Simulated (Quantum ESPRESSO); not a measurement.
# SnSb (Stistaite): equation of state with PBEsol

SnSb (Stistaite):

```
Sb Sn
1.0
     2.15341    1.24327    3.57375
    -2.15341    1.24327    3.57375
     0.00000   -2.48655    3.57375
Sb Sn
1 1
Direct
  0.50000 0.50000 0.50000
  0.00000 0.00000 0.00000
```

```json
{
  "Program": "Quantum ESPRESSO 7.5",
  "Task": "equation of state",
  "Functional": "PBEsol",
  "Potentials or basis": "PseudoDojo 0.4.1 SR PBEsol standard",
  "Cutoff": "1088 eV",
  "Density cutoff": "4354 eV",
  "k mesh": "8 × 8 × 8",
  "Occupations": "fermi-dirac, width 0.05 eV",
  "Spin": "no spin polarisation"
}
```

The equilibrium volume is 28.22 Å³/atom. The bulk modulus at fixed shape and positions is 59 GPa. The pressure derivative of the bulk modulus is 5.1.

Energy against volume, from the lowest point:
```
volume (Å³/atom)  energy (meV/atom)
          26.982              10.89
          27.556               2.96
          28.130               0.00
          28.704               1.41
          29.278               6.68
          29.852              15.36
          30.426              27.08
```

All runs of the series together: 8.6 min on 1 thread of Arm Neoverse V2, on a shared host.

Caveat: the cell was scaled at fixed shape and fractional positions, which overstates the stiffness of a crystal with free parameters, most of all of layers and chains. The run has no spin-orbit coupling, so splittings on Sb are missing.
